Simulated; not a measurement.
# An elastic constant from a strain scan in SrMg$_{2}$Bi$_{2}$

Level of theory: DFT PBE, scalar-relativistic, plane waves, PAW. The runs took a 420 eV cutoff, a Γ-centred 9×9×4 mesh and Gaussian smearing (0.05 eV). Spin–orbit coupling is left out, which can shift energies with elements as heavy as these. No spin polarisation. Energies are free energies at this smearing, counted from the undisturbed cell; pressure is positive in compression.

Reference structure (as given, not relaxed at this level; it stands at 0.5 GPa, and it needn't be the usual structure):

```
Sr Mg Bi
1.0
     4.82971    0.00000    0.00000
    -2.41486    4.18265    0.00000
     0.00000    0.00000    7.98289
Sr Mg Bi
1 2 2
Direct
  0.00000 0.00000 0.00000
  0.66667 0.33333 0.37504
  0.33333 0.66667 0.62496
  0.66667 0.33333 0.74673
  0.33333 0.66667 0.25327
```

The cell is strained by ε times the Voigt pattern (1, 0, 0, 0, 0, 0) (xx, yy, zz, yz, xz, xy; engineering shear) with fractional coordinates fixed. The cell holds 5 atoms in V0 = 161.26 Å³. The stress column is τ = (1/V0) dE/dε, got from the stress tensor σ (compression positive) at each point as −det(1 + εP) σ : P(1 + εP)⁻¹, with P the pattern as a tensor.

| ε | ΔE (meV/atom) | τ (GPa) |
| --- | --- | --- |
| -0.0400 | ? | ? |
| -0.0200 | 5.075 | -2.048 |
| 0.0000 | 0.000 | -0.508 |
| 0.0100 | -0.317 | 0.185 |
| 0.0300 | 2.992 | 1.429 |

Task: Which combination of elastic constants does this scan measure, and how large is it?

Result: For small ε, τ = τ0 + Kε with K = pᵀCp, which for this pattern is C11 in the Cartesian frame shown. The parabola through τ at ε = -0.0200, 0 and 0.0100 has slope K = 72 GPa at zero. The energies per cell, E = NΔE, of the same two points give K = 2[E(ε₊)/ε₊ − E(ε₋)/ε₋]/[(ε₊ − ε₋)V0] = 74 GPa, in agreement. These are clamped-ion values.

Task: Predict the withheld row at ε = -0.0400 from the harmonic law, and compare.

Result: ΔE = V0(τ0 ε + Kε²/2)/N = 15.664 meV/atom and τ = -3.38 GPa. The calculation gives 16.796 meV/atom and -3.81 GPa: the energy lies 7 % above the harmonic value, as bonds stiffen under compression.

Forces appear on the atoms along this scan, and letting them relax would lower the energy and soften the response.

Timing: 5 of the runs behind this (PBE single point; inputs of 5 atoms) took 9.7 to 23 s of wall time each (median 21 s), on one thread (processor not recorded). The program was a development build.
